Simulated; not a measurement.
# LiF: from pressures at one cell to lattice constants

```cif
data_structure
_symmetry_space_group_name_H-M 'P 1'
_symmetry_Int_Tables_number 1
_cell_length_a 2.8482
_cell_length_b 2.8482
_cell_length_c 2.8482
_cell_angle_alpha 60.000
_cell_angle_beta 60.000
_cell_angle_gamma 60.000
_cell_volume 16.34
loop_
_atom_site_label
_atom_site_type_symbol
_atom_site_fract_x
_atom_site_fract_y
_atom_site_fract_z
_atom_site_occupancy
Li1 Li 0.00000 0.00000 0.00000 1
F1 F 0.50000 0.50000 0.50000 1
```

The runs use the primitive cell with vectors (0.000, 2.014, 2.014), (2.014, 0.000, 2.014), (2.014, 2.014, 0.000) Å, to which the k mesh refers.

The cell is COD entry 1010990, as deposited and not checked against the literature; nothing was relaxed.

All-electron LAPW, scalar-relativistic.

Settings: a Γ-centred 10×10×10 k mesh, Fermi–Dirac smearing of 0.03 eV, basis error target 0.25 meV/atom, no spin polarisation.

With PBE, a Birch–Murnaghan fit over five volumes gives V0 = 8.40 Å³/atom, B0 = 67.0 GPa and B0′ = 4.16. At the listed cell (8.17 Å³/atom) the functionals give these pressures:

```csv
functional,P (GPa)
PBE,2.01
LDA,-6.39
PBEsol,-1.20
r²SCAN,-2.10
```

(1) Taking the stiffness at this cell, B = B0 + B0′P = 75.4 GPa, to hold for all functionals, estimate each one's zero-pressure volume for this shape.

(2) A second LDA run at V/V(cell) = 0.96 gives -3.77 GPa. Use both LDA points to improve its estimate.

(3) A second r²SCAN run at V/V(cell) = 1.04 gives -4.57 GPa. Use both r²SCAN points to improve its estimate.

Answers

(1) Murnaghan's form from the cell, V0 = V (1 − B0′P/B)^(−1/B0′), gives LDA 7.60, PBEsol 8.04, r²SCAN 7.96 Å³/atom, against 8.40 for PBE; in length, LDA -3.3 %, PBEsol -1.4 %, r²SCAN -1.8 % from PBE. Each functional's own stiffness differs, by 20 to 30 % at times, and the shifts of volume are uncertain by as much.

(2) The mean modulus over that step is −ΔP/Δln V = 64 GPa. A Murnaghan curve with the same B0′ through both points has B0 = 85 GPa and V0 = 7.47 Å³/atom, which replaces the first estimate of 7.60.

(3) The mean modulus over that step is −ΔP/Δln V = 63 GPa. A Murnaghan curve with the same B0′ through both points has B0 = 77 GPa and V0 = 7.94 Å³/atom, which confirms the first estimate of 7.96.

Time and hardware: 10 timed runs behind this (inputs of 2 atoms) took 3.8 to 10 s of wall time each (median 4.8 s), on one thread (processor not recorded). The program was a development build.
